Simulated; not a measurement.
# HfS2 (P-3m1): a series of runs

Runs on HfS2. Level: PBEsol. Tasks: single point, equation of state.

Program: an electronic-structure code. These are calculated values, not measurements. Logs are shortened: lines on timing, memory, paths and dates and some standing lists are left out, and cuts for length are marked.

## (1) The structure

It takes space group P-3m1 (No. 164, trigonal). Conventional cell: a = 3.640 Å, b = 3.640 Å, c = 6.056 Å, α = 90.00°, β = 90.00°, γ = 120.00°. Hf (site symmetry -3m) is surrounded by 6 S at 2.54 Å. Around S (site symmetry 3m) lie 3 Hf at 2.54 Å.

The cell is a database's computed one.

## (2) Single point, PBEsol, 21.77 Å³/atom (volume scaled by 0.94)

File input.yaml:

```yaml
crystal:
  lattice:
    - [3.5653644711, 0.0, 0.0]
    - [-1.7826822356, 3.0876962057, 0.0]
    - [0.0, 0.0, 5.9319448761]
  atoms:
    - { symbol: Hf, position: [0.0, 0.0, 0.0] }
    - { symbol: S, position: [0.3333333333, 0.6666666667, 0.23604795] }
    - { symbol: S, position: [0.6666666667, 0.3333333333, 0.76395205] }
kpoints:
  mp_grid: { grid: [8, 8, 5] }
scf:
  occupations: { method: fermi_dirac, width: 0.05 }
hamiltonian:
  xc: pbesol
  pseudopotentials: { kind: all_electron, lapw: { basis_error: 0.002 } }
output:
  forces: true
  stress: true
  eigenvalues: true
```

Potentials or basis: all-electron LAPW, scalar-relativistic.

Command:

```
$ dft run input.yaml --threads 2 --pin off --max-ram 6144MiB --backend cpu --events-out ev --progress --plain --runs-dir out
```

Output:

```text
Warning: RAYON_NUM_THREADS=2 ignored (pool sized by the plan → 2); use --threads N
LAPW: plane waves up to 8.034 Å⁻¹, error target 2.0e-3 eV per atom; small_component_spin mean_spin; S in spheres of 1.054 Å, 14 of its electrons in bands, Dirac shells []; Hf in spheres of 1.436 Å, 36 of its electrons in bands, Dirac shells [] (how accurate: hamiltonian.pseudopotentials.lapw.basis_error, Limitations)
Engine: dft, x86_64-unknown-linux-gnu
Pseudopotentials: kind: all_electron
Pseudopotential: Hf, LAPW, valence charge 36, lapw/all_electron/scalar/gaussian/Hf, Koelling and Harmon's equation, gaussian nucleus
Pseudopotential: S, LAPW, valence charge 14, lapw/all_electron/scalar/gaussian/S, Koelling and Harmon's equation, gaussian nucleus
Functional definition: PBEsol
  exchange = pbesol_x
  correlation = pbesol_c
Crystal: 3 atoms, lattice volume = 65.303 Å³
Basis set: ecut = 245.8927462220019 eV, 573 PW (Γ), exchange–correlation at level 2
Bands: 39, of which v1, the nominal top of the filled ones, is band 32 counted from 1 (31 counted from 0)
Symmetry: 12 space group operations
Space group: P-3m1 (ITA 164), of the structure as read, at distance tolerance 4.0e-5 Å
k-points: 40 of 320
Non-local potential: Hf, projectors of the file, none
Non-local potential: S, projectors of the file, none
Initial density: superposition of atomic densities (chi_scale 0.1, normalization cell, long waves kept (reshape's long-wave potential 0.16 eV rms))
Initial wavefunctions: plane waves of lowest kinetic energy (no species holds an atomic orbital)
Functional: x = pbesol(κ = 0.804, μ = 0.12345679012345678), c = pbesol(β = 0.046)
iter 1 solved again at ethr=3.07e-3 eV; its pass at ethr=1.00e-1 eV (dr2=1.97e0 eV) is discarded
SCF iter   1: F=—  HF=-431823.455360 eV  |F-HF|=—  |Δ(HF+E_count)|=         —  Δρ=4.65e-2  dr2=1.97e0  ethr=3.07e-3  ⟨swp⟩=2.0  Hψ=10442  notcnv=0
preconditioner: auto → Resta (q_TF=auto, 2.719 Å⁻¹)  ε∞=3.7  [insulator: Δε(μ)=1.865 eV  Ē_g=16.645 eV  σ=0.050 eV  W_gap=1.00  n_scr=22 (ndim 8)  ℏωp=27.6 eV  f_vac=0.162  D(μ)=0.00/eV (n_scr^D=0)  ε∞_Penn≈3.7]
SCF iter   2: F=—  HF=-431822.766949 eV  |F-HF|=—  |Δ(HF+E_count)|=   6.88e-1  Δρ=1.87e-2  dr2=3.57e-1  ethr=3.07e-3  ⟨swp⟩=2.3  Hψ=4692  notcnv=0
SCF iter   3: F=—  HF=-431822.696886 eV  |F-HF|=—  |Δ(HF+E_count)|=   7.01e-2  Δρ=1.09e-2  dr2=1.02e-1  ethr=5.57e-4  ⟨swp⟩=2.8  Hψ=4728  notcnv=0
SCF iter   4: F=—  HF=-431822.672894 eV  |F-HF|=—  |Δ(HF+E_count)|=         —  Δρ=3.94e-3  dr2=1.23e-2  ethr=1.60e-4  ⟨swp⟩=2.0  Hψ=4677  notcnv=0
the basis was enlarged: its passes take 1.2 MiB over the memory plan, 2 of 2 planned eigensolver slots
SCF iter   5: F=—  HF=-431822.668610 eV  |F-HF|=—  |Δ(HF+E_count)|=   4.28e-3  Δρ=1.32e-3  dr2=1.34e-3  ethr=1.92e-5  ⟨swp⟩=2.0  Hψ=4400  notcnv=0
iter 6 solved again at ethr=1.90e-7 eV; its pass at ethr=2.09e-6 eV (dr2=1.22e-4 eV) is discarded
SCF iter   6: F=—  HF=-431822.669302 eV  |F-HF|=—  |Δ(HF+E_count)|=   6.92e-4  Δρ=4.07e-4  dr2=1.22e-4  ethr=1.90e-7  ⟨swp⟩=2.0  Hψ=7570  notcnv=0
SCF iter   7: F=—  HF=-431822.669495 eV  |F-HF|=—  |Δ(HF+E_count)|=   1.92e-4  Δρ=8.82e-5  dr2=8.50e-6  ethr=1.90e-7  ⟨swp⟩=3.0  Hψ=4618  notcnv=0
SCF iter   8: F=—  HF=-431822.669512 eV  |F-HF|=—  |Δ(HF+E_count)|=   1.78e-5  Δρ=1.91e-5  dr2=3.86e-7  ethr=1.33e-8  ⟨swp⟩=3.0  Hψ=4717  notcnv=0
SCF iter   9: F=-431822.669513 eV  HF=-431822.669513 eV  |F-HF|=2.91e-8  |Δ(HF+E_count)|=   8.56e-7  Δρ=5.59e-6  dr2=2.73e-8  ethr=6.04e-10  ⟨swp⟩=3.0  Hψ=4682  notcnv=0
SCF 1 converged in 9 iterations: F = -431822.669513 eV  dr2 = 2.73e-8
SCF converged after 9 iterations
Free energy (F): -431822.669513 eV
Harris-Foulkes:  -431822.669513 eV  (|F-HF|=2.91e-8)
Internal energy: -431822.669511 eV  (E = F + TS)
E sigma→0 (E₀):  -431822.669512 eV
Entropy (-TS):   -0.000002 eV (-0.001 meV/atom)
Fermi energy:    10.401823 eV
--- Per-component energies (eV) ---
  E_band       = -4530.797525
  E_kinetic    = 478094.007931
  E_xc         = -9653.339798
  E_electrostatic = -900263.337644  (all electrons and nuclei)
  E_smearing   = -0.000002  (= −TS)
  E_closure    = 0.000000  (closes the sum)
  E_atoms      = -431801.364834  (free atoms, spherical and without spin; not in F)
  Σ components = -431822.669513   (vs F -431822.669513, Δ=0.00e0)
  Basis errors (estimates in eV, not in F): energy 9.9e-4 per atom: plane waves 8.6e-4 (5.1e-4 summed), levels above the bands 1.2e-70, relativity 3.1e-8, radial functions 1.4e-4, core shells 2.3e-6; eigenvalues (radial functions only) 4.4e-6; not estimated: angular momenta, meshes, grids; target (lapw.basis_error) 2.0e-3; muffin-tin radii S 1.054 Å, Hf 1.436 Å
--- Forces (eV/Å), atoms counted from 1 ---
  atom   1  Hf     0.00000000     0.00000000     0.00000000
  atom   2  S      0.00000000    -0.00000000     0.80044466
  atom   3  S     -0.00000000     0.00000000    -0.80044466
  max |Σ_I F_I| component: 9.25e-18 eV/Å
--- Stress (GPa, compression-positive) ---
        4.737247       0.000000       0.000000
        0.000000       4.737247      -0.000000
        0.000000       0.000000       5.365592
  P = ⅓ Tr σ = 4.9467 GPa (49.467 kbar)
--- Band table (eV; the first three rows and the last of 40) ---
  k-point 0: bands = ["-194.1537", "-194.1537", "-191.0845", "-191.0845", "-191.0838", "-191.0589", "-191.0589", "-139.2000", "-139.2000", "-139.2000", "-139.2000", "-139.1990", "-139.1990", "-51.8361", "-20.5870", "-20.4491", "-20.4491", "-3.4864", "-2.1093", "-1.8005", "-1.7867", "-1.7867", "-1.7711", "-1.7711", "-1.7567", "-1.2560", "4.9329", "6.8674", "6.8674", "9.7968", "9.8781", "9.8781", "11.7988", "11.7988", "12.5467", "15.6081", "15.6545", "15.6545", "15.6891"]
  k-point 1: bands = ["-194.1537", "-194.1537", "-191.0845", "-191.0845", "-191.0838", "-191.0589", "-191.0589", "-139.2000", "-139.2000", "-139.2000", "-139.2000", "-139.1990", "-139.1990", "-51.8361", "-20.5871", "-20.4491", "-20.4491", "-3.4300", "-2.1452", "-1.8005", "-1.7867", "-1.7867", "-1.7711", "-1.7711", "-1.7567", "-1.3328", "5.2171", "6.8768", "6.8768", "9.2104", "9.8424", "9.8424", "11.7862", "11.7862", "12.7378", "15.7207", "15.7790", "15.7790", "16.1993"]
  k-point 2: bands = ["-194.1537", "-194.1537", "-191.0845", "-191.0845", "-191.0838", "-191.0589", "-191.0589", "-139.2000", "-139.2000", "-139.2000", "-139.2000", "-139.1990", "-139.1989", "-51.8361", "-20.5872", "-20.4491", "-20.4491", "-3.3236", "-2.2260", "-1.8005", "-1.7868", "-1.7868", "-1.7711", "-1.7711", "-1.7567", "-1.4449", "5.8233", "6.8923", "6.8923", "8.2566", "9.7857", "9.7857", "11.7657", "11.7657", "12.8975", "15.9716", "15.9980", "15.9980", "17.2952"]
  k-point 39: bands = ["-194.1537", "-194.1537", "-191.0845", "-191.0845", "-191.0838", "-191.0589", "-191.0589", "-139.2000", "-139.2000", "-139.2000", "-139.2000", "-139.1990", "-139.1989", "-51.8262", "-20.6551", "-20.5860", "-20.5303", "-2.0347", "-2.0181", "-1.7895", "-1.7855", "-1.7833", "-1.7784", "-1.7667", "-1.5916", "-1.3833", "5.4123", "6.0283", "6.5525", "7.5388", "7.8785", "8.2488", "12.3127", "13.4237", "13.6762", "15.7047", "16.7746", "17.6261", "18.4470"]
```

Wall time 3.8 s (2 threads of AMD EPYC 9R45 (Zen 5), shared host); peak memory 0.43 GiB.

Results:

```
Free energy            : -431822.6695 eV
Pressure               : 4.9 GPa
Largest force          : 0.800 eV/Å
Band gap on the k mesh : 1.03 eV, indirect (least direct gap 1.79 eV)
```

Caveat: spin-orbit coupling is left out, which moves the levels of the heavy elements; an odd mesh through Γ misses points on the zone boundary, where band edges often lie; this functional lacks dispersion, which binds the layers, so the pressure and a relaxed spacing across them are unreliable.

## (3) Single point, PBEsol, 22.23 Å³/atom (volume scaled by 0.96)

Changes to input.yaml since step 2:

```diff
@@ -2,5 +2,5 @@
   lattice:
-    - [3.5653644711, 0.0, 0.0]
-    - [-1.7826822356, 3.0876962057, 0.0]
-    - [0.0, 0.0, 5.9319448761]
+    - [3.5904734989, 0.0, 0.0]
+    - [-1.7952367494, 3.1094412616, 0.0]
+    - [0.0, 0.0, 5.9737205122]
   atoms:
```

Potentials or basis: all-electron LAPW, scalar-relativistic.

Command:

```
$ dft run input.yaml --threads 2 --pin off --max-ram 6144MiB --backend cpu --events-out ev --progress --plain --runs-dir out
```

It took 3.9 s on 2 threads of AMD EPYC 9R45 (Zen 5), shared host; peak memory 0.43 GiB.

It converged, with:

```
Free energy            : -431822.7020 eV
Pressure               : 2.6 GPa
Largest force          : 0.510 eV/Å
Band gap on the k mesh : 1.06 eV, indirect (least direct gap 1.81 eV)
```

Caveat: spin-orbit coupling is left out, which moves the levels of the heavy elements; an odd mesh through Γ misses points on the zone boundary, where band edges often lie; this functional lacks dispersion, which binds the layers, so the pressure and a relaxed spacing across them are unreliable.

## (4) Single point, PBEsol, 22.69 Å³/atom (volume scaled by 0.98)

Changes to input.yaml since step 3:

```diff
@@ -2,5 +2,5 @@
   lattice:
-    - [3.5904734989, 0.0, 0.0]
-    - [-1.7952367494, 3.1094412616, 0.0]
-    - [0.0, 0.0, 5.9737205122]
+    - [3.6152361676, 0.0, 0.0]
+    - [-1.8076180838, 3.1308863618, 0.0]
+    - [0.0, 0.0, 6.0149198866]
   atoms:
```

Command:

```
$ dft run input.yaml --threads 2 --pin off --max-ram 6144MiB --backend cpu --events-out ev --progress --plain --runs-dir out
```

Wall time 3.8 s (2 threads of AMD EPYC 9R45 (Zen 5), shared host); peak memory 0.42 GiB.

Results (log left out):

- Free energy: -431822.7153 eV
- Pressure: 0.5 GPa
- Largest force: 0.240 eV/Å
- Band gap on the k mesh: 1.09 eV, indirect (least direct gap 1.82 eV)

Caveat: spin-orbit coupling is left out, which moves the levels of the heavy elements; an odd mesh through Γ misses points on the zone boundary, where band edges often lie; this functional lacks dispersion, which binds the layers, so the pressure and a relaxed spacing across them are unreliable.

## (5) Single point, PBEsol, 23.16 Å³/atom

Changes to input.yaml since step 4:

```diff
@@ -2,5 +2,5 @@
   lattice:
-    - [3.6152361676, 0.0, 0.0]
-    - [-1.8076180838, 3.1308863618, 0.0]
-    - [0.0, 0.0, 6.0149198866]
+    - [3.63966418, 0.0, 0.0]
+    - [-1.81983209, 3.1520416411, 0.0]
+    - [0.0, 0.0, 6.05556247]
   atoms:
```

Command:

```
$ dft run input.yaml --threads 2 --pin off --max-ram 6144MiB --backend cpu --events-out ev --progress --plain --runs-dir out
```

It took 3.7 s on 2 threads of AMD EPYC 9R45 (Zen 5), shared host; peak memory 0.42 GiB.

The run converged. Its results:

| Quantity | Value |
| --- | --- |
| Free energy | -431822.7110 eV |
| Pressure | -1.4 GPa |
| Largest force | 0.011 eV/Å |
| Band gap on the k mesh | 1.11 eV, indirect (least direct gap 1.84 eV) |

Caveat: spin-orbit coupling is left out, which moves the levels of the heavy elements; an odd mesh through Γ misses points on the zone boundary, where band edges often lie; this functional lacks dispersion, which binds the layers, so the pressure and a relaxed spacing across them are unreliable.

## (6) Single point, PBEsol, 23.62 Å³/atom (volume scaled by 1.02)

Changes to input.yaml since step 5:

```diff
@@ -2,5 +2,5 @@
   lattice:
-    - [3.63966418, 0.0, 0.0]
-    - [-1.81983209, 3.1520416411, 0.0]
-    - [0.0, 0.0, 6.05556247]
+    - [3.6637686188, 0.0, 0.0]
+    - [-1.8318843094, 3.1729166974, 0.0]
+    - [0.0, 0.0, 6.0956667015]
   atoms:
```

Potentials or basis: all-electron LAPW, scalar-relativistic.

Command:

```
$ dft run input.yaml --threads 2 --pin off --max-ram 6144MiB --backend cpu --events-out ev --progress --plain --runs-dir out
```

Wall time 3.8 s (2 threads of AMD EPYC 9R45 (Zen 5), shared host); peak memory 0.43 GiB.

It converged, with:

* Free energy: -431822.6908 eV
* Pressure: -3.2 GPa
* Largest force: 0.244 eV/Å
* Band gap on the k mesh: 1.14 eV, indirect (least direct gap 1.85 eV)

Caveat: spin-orbit coupling is left out, which moves the levels of the heavy elements; an odd mesh through Γ misses points on the zone boundary, where band edges often lie; this functional lacks dispersion, which binds the layers, so the pressure and a relaxed spacing across them are unreliable.

## (7) Single point, PBEsol, 24.08 Å³/atom (volume scaled by 1.04)

Changes to input.yaml since step 6:

```diff
@@ -2,5 +2,5 @@
   lattice:
-    - [3.6637686188, 0.0, 0.0]
-    - [-1.8318843094, 3.1729166974, 0.0]
-    - [0.0, 0.0, 6.0956667015]
+    - [3.6875599907, 0.0, 0.0]
+    - [-1.8437799954, 3.1935206299, 0.0]
+    - [0.0, 0.0, 6.1352500619]
   atoms:
```

Command:

```
$ dft run input.yaml --threads 2 --pin off --max-ram 6144MiB --backend cpu --events-out ev --progress --plain --runs-dir out
```

It took 3.9 s on 2 threads of AMD EPYC 9R45 (Zen 5), shared host; peak memory 0.43 GiB.

It converged, with:

```
Free energy            : -431822.6564 eV
Pressure               : -4.7 GPa
Largest force          : 0.461 eV/Å
Band gap on the k mesh : 1.15 eV, indirect (least direct gap 1.85 eV)
```

Caveat: spin-orbit coupling is left out, which moves the levels of the heavy elements; an odd mesh through Γ misses points on the zone boundary, where band edges often lie; this functional lacks dispersion, which binds the layers, so the pressure and a relaxed spacing across them are unreliable.

## (8) Single point, PBEsol, 24.55 Å³/atom (volume scaled by 1.06)

Changes to input.yaml since step 7:

```diff
@@ -2,5 +2,5 @@
   lattice:
-    - [3.6875599907, 0.0, 0.0]
-    - [-1.8437799954, 3.1935206299, 0.0]
-    - [0.0, 0.0, 6.1352500619]
+    - [3.7110482672, 0.0, 0.0]
+    - [-1.8555241336, 3.2138620741, 0.0]
+    - [0.0, 0.0, 6.1743291414]
   atoms:
```

Command:

```
$ dft run input.yaml --threads 2 --pin off --max-ram 6144MiB --backend cpu --events-out ev --progress --plain --runs-dir out
```

Wall time 3.8 s (2 threads of AMD EPYC 9R45 (Zen 5), shared host); peak memory 0.43 GiB.

The run converged. Its results:

* Free energy: -431822.6092 eV
* Pressure: -6.1 GPa
* Largest force: 0.663 eV/Å
* Band gap on the k mesh: 1.17 eV, indirect (least direct gap 1.86 eV)

Caveat: spin-orbit coupling is left out, which moves the levels of the heavy elements; an odd mesh through Γ misses points on the zone boundary, where band edges often lie; this functional lacks dispersion, which binds the layers, so the pressure and a relaxed spacing across them are unreliable.

## (9) Equation of state, PBEsol

Potentials or basis: all-electron LAPW, scalar-relativistic.

This step only gathers the single runs of the series.

Results:

```
Equilibrium volume                        : 22.81 Å³/atom
Bulk modulus at fixed shape and positions : 97 GPa
Pressure derivative of the bulk modulus   : 4.0
```

Energy against volume, from the lowest point:
```csv
volume (Å³/atom),energy (meV/atom)
21.768,15.26
22.231,4.42
22.694,0.00
23.157,1.44
23.620,8.16
24.084,19.62
24.547,35.37
```

Caveat: the cell was scaled at fixed shape and fractional positions, which overstates the stiffness of a crystal with free parameters, most of all of layers and chains; this functional lacks dispersion, which binds the layers, so the pressure and a relaxed spacing across them are unreliable. Spin-orbit coupling is left out, which matters for the levels of Hf.
